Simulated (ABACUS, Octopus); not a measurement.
Given: the input of a run of Octopus 16.4 on SbAs. The cell is a database's computed one, not the measured one.

Contents of inp:

```
CalculationMode = gs
UnitsOutput = eV_Angstrom
PeriodicDimensions = 3
ExperimentalFeatures = yes
PseudopotentialSet = pseudodojo_pbesol
%LatticeParameters
 1*angstrom | 1*angstrom | 1*angstrom
%
%LatticeVectors
 2.0327141219 | 1.1735880455 | 3.7165943
 -2.0327141219 | 1.1735880455 | 3.7165943
 0 | -2.3471760909 | 3.7165943
%
%ReducedCoordinates
 "Sb" | 0.77090159 | 0.77090159 | 0.77090159
 "As" | 0.22910041 | 0.22910041 | 0.22910041
%
%Spacing
 0.13320348*angstrom | 0.13320348*angstrom | 0.13320348*angstrom
%
DerivativesOrder = 8
%KPointsGrid
 8 | 8 | 8
%
KPointsUseSymmetries = yes
XCFunctional = gga_x_pbe_sol + gga_c_pbe_sol
SmearingFunction = fermi_dirac
Smearing = 0.05*eV
ExtraStates = 6
Eigensolver = chebyshev_filter
ConvRelDens = 3e-7
MaximumIter = 120
```

Potentials or basis: pseudodojo_pbesol (PseudoDojo 0.4, PBEsol).

Launch:

```bash
$ OMP_NUM_THREADS=1 octopus > out.log
```

Task: Set up the same calculation for ABACUS 3.10.1. Potentials or basis there: PseudoDojo NC SR 0.4.1 PBEsol standard, plane waves, cutoff 1143 eV.

Result: As run (cutoffs and basis follow the program's own potentials, and thresholds, step limits or extra output files can differ):

File INPUT:

```
INPUT_PARAMETERS
suffix              SbAs
calculation         scf
basis_type          pw
pseudo_dir          ./
symmetry            1
dft_functional      pbesol
ecutwfc             84
pseudo_rcut         7
nspin               1
nbands              19
ks_solver           dav
smearing_method     fd
smearing_sigma      0.00367493
scf_thr             1e-08
scf_nmax            100
mixing_type         broyden
mixing_beta         0.7
cal_force           1
cal_stress          1
kpar                4
```

The input STRU:

```
ATOMIC_SPECIES
Sb 121.7600 Sb.upf
As 74.9216 As.upf

LATTICE_CONSTANT
1.8897261246

LATTICE_VECTORS
2.0327141219 1.1735880455 3.7165943000
-2.0327141219 1.1735880455 3.7165943000
0.0000000000 -2.3471760909 3.7165943000

ATOMIC_POSITIONS
Direct

Sb
0.0
1
0.7709015900 0.7709015900 0.7709015900 1 1 1

As
0.0
1
0.2291004100 0.2291004100 0.2291004100 1 1 1
```

File KPT:

```
K_POINTS
0
Gamma
8 8 8 0 0 0
```

Potentials or basis: PseudoDojo NC SR 0.4.1 PBEsol standard, plane waves.

The run is started by

```sh
$ OMP_NUM_THREADS=1 mpirun -np 4 abacus > log
```

Both were run:

|  | Octopus | ABACUS |
| --- | --- | --- |
| Largest force | 0.125 eV/Å | 0.120 eV/Å |

Wall-clock times with 2 atoms in the input: PBEsol single point in ABACUS, 48 s on 4 MPI ranks of AMD EPYC 7R43 (Zen 3). The times give a sense of scale. The hosts were shared, so the times are rough.
